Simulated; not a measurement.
# Trial inputs on HfB2

All trials start from this input:

```yaml
crystal:
  lattice:
    - [3.1326790839, 0.0, 0.0]
    - [-1.5663395419, 2.7129796685, 0.0]
    - [0.0, 0.0, 3.47921399]
  atoms:
    - { symbol: Hf, position: [0.0, 0.0, 0.0] }
    - { symbol: B, position: [0.33333333, 0.66666667, 0.5] }
    - { symbol: B, position: [0.66666667, 0.33333333, 0.5] }
basis:
  ecutwfc: 420
kpoints:
  mp_grid: { grid: [6, 6, 4] }
hamiltonian:
  xc: pbe
scf:
  occupations: { method: gaussian, width: 0.1 }
output:
  forces: true
  stress: true
  eigenvalues: true
```

Command:

```bash
dft run input.yaml --threads 1 --pin off --max-ram 1331MiB --backend cpu --events-out ev --progress --plain --runs-dir out
```

The run converges in 6 SCF iterations on 21 irreducible k-points: pressure 2.87 GPa, no gap.

The inputs are trials, many of them unsound on purpose. Their numbers show the effect of the settings and aren't properties of the material. Each trial's input is given as a difference from the reference's; energies are extrapolated to zero smearing where there is one, and pressure is positive in compression.

Problem. Trial 1:

```diff
 kpoints:
-  mp_grid: { grid: [6, 6, 4] }
+  mp_grid: { grid: [3, 3, 2] }
 scf:
-  occupations: { method: gaussian, width: 0.1 }
+  occupations: { method: tetrahedron_uncorrected }
```

What happens?

Solution. The run converges in 7 SCF iterations on 6 irreducible k-points: energy 30.4 meV per atom below the reference, pressure 1.88 GPa, no gap. It warns that the printed bands weren't solved further after the SCF.

Problem. Trial 2:

```diff
 hamiltonian:
+  dispersion: d3bj
 scf:
+  mixing: { algorithm: msr1, beta: 0.13 }
+  initial_density: { chi_scale: 0, normalization: atom }
+  max_iter: 97
```

What happens?

Solution. The run converges in 8 SCF iterations on 21 irreducible k-points: pressure -3.19 GPa, no gap.

Problem. Trial 3:

```diff
-basis:
-  ecutwfc: 420
+basis: {}
```

What happens?

Solution. The run converges in 6 SCF iterations on 21 irreducible k-points: the reference's energy to 0.01 meV per atom, pressure 2.87 GPa, no gap.

Problem. Trial 4:

```diff
 basis:
-  ecutwfc: 420
+  ecutwfc: 320
 hamiltonian:
-  xc: pbe
+  xc: lda-pz81
+  hubbard: { sites: [{ species: Hf, l: d, u_eff: 7.0 }] }
 scf:
+  mixing: { beta: 0.32, globalisation: backtrack }
+  initial_density: { chi_scale: 0, normalization: atom }
+  max_iter: 50
```

What does the program give?

Solution. The program refuses the input:

```text
Error: YAML parse error: error: line 15 column 7: hamiltonian.xc: unknown variant `lda-pz81`, expected one of `lda`, `lda-pw`, `pw92`, `pbe`, `pbesol`, `rpbe`, `revpbe`, `blyp`, `pbe0`, `revpbe0`, `b3lyp`, `b3lyp5`, `hse06`, `wpbeh`, `hiss`, `lc_wpbe`, `cam_b3lyp`, `hf`, `r2scan` …
```

Next try, with these keys changed back:

```diff
 hamiltonian:
-  xc: lda-pz81
+  xc: pbe
```

The run converges in 10 SCF iterations on 21 irreducible k-points: pressure 11.38 GPa, no gap. It warns that the cutoff lies under the recommended one, 420 eV for these potentials; that the count of filled bands differs between k-points. Under a U the state reached may not be the lowest.

Problem. Trial 5:

```diff
 hamiltonian:
+  hubbard:
+    sites: [{ species: Hf, l: d, u: 4.4, j: 0.52 }]
+    projectors: ortho-atomic
 scf:
+  convergence: { dr2_threshold: "1e-2 eV" }
+  max_iter: 63
+relax:
+  adjacent_minimum: "off"
+  f_tol: 0
```

What does the program give?

Solution. The program refuses the input:

```text
Error: invalid value for `relax.f_tol`: must be finite and > 0; got 0 eV/Å
```

Next try, with these keys changed back:

```diff
-relax:
-  adjacent_minimum: "off"
-  f_tol: 0
```

The run converges in 5 SCF iterations on 21 irreducible k-points: pressure 6.84 GPa, no gap. It warns that the count of filled bands differs between k-points; that the SCF threshold is loose for the forces; that the SCF threshold is loose for the stress.

Problem. Trial 6 (volume scaled):

```diff
 crystal:
   lattice:
-    - [3.1326790839, 0.0, 0.0]
-    - [-1.5663395419, 2.7129796685, 0.0]
-    - [0.0, 0.0, 3.47921399]
+    - [3.173903273, 0.0, 0.0]
+    - [-1.5869516365, 2.7486808636, 0.0]
+    - [0.0, 0.0, 3.5249983719]
 scf:
+  mixing: { algorithm: msr1, preconditioner: none }
+  max_iter: 30
+  convergence: { dr2_threshold: "1e-6 eV" }
```

How does this run end?

Solution. The run converges in 6 SCF iterations on 21 irreducible k-points: energy 4.96 meV per atom above the reference, pressure -6.61 GPa, no gap. It warns that the SCF threshold is loose for the forces; that the SCF threshold is loose for the stress.

Problem. Trial 7:

```diff
 hamiltonian:
+  dispersion: d4
```

What does the program give?

Solution. The run converges in 6 SCF iterations on 21 irreducible k-points: pressure -2.95 GPa, no gap.

Problem. Trial 8:

```diff
 kpoints:
-  mp_grid: { grid: [6, 6, 4] }
+  mp_grid: { kspacing: 0.59 }
 hamiltonian:
-  xc: pbe
+  xc: revpbe
+  hubbard: { sites: [{ species: Hf, l: d, u: 8.3, j: 0.94 }] }
 scf:
+  mixing: { beta: 0.056, ndim: 20, preconditioner: none }
+  initial_density: { chi_scale: 0, normalization: atom }
+  max_iter: 3
+  convergence: { accept_max_iter: true }
```

What happens?

Solution. It warns that the printed bands weren't solved further after the SCF. The run stops unconverged after 3 SCF iterations (the limit was accepted, so it prints numbers of an unconverged density).

Next try, with these keys changed back:

```diff
 scf:
-  max_iter: 3
-  convergence: { accept_max_iter: true }
+  max_iter: 79
```

The run converges in 9 SCF iterations on 12 irreducible k-points: pressure 14.02 GPa, no gap. It warns that the count of filled bands differs between k-points.

Timing: 10 of the runs behind this (inputs of 3 atoms; 1 unconverged or failed) lasted 1.2 to 5.4 s of wall time each (median 2.5 s), on one thread (processor not recorded). Among them: PBE single point (4 runs), 1.2 to 2.2 s each; PBE+D3(BJ) single point, 2.3 s; PBE+D4 single point, 3.3 s; PBE+U single point (2 runs), 2.7 to 5.1 s each; revPBE+U single point, 4.8 s. Each time covers all that its run computed. The program was a development build.
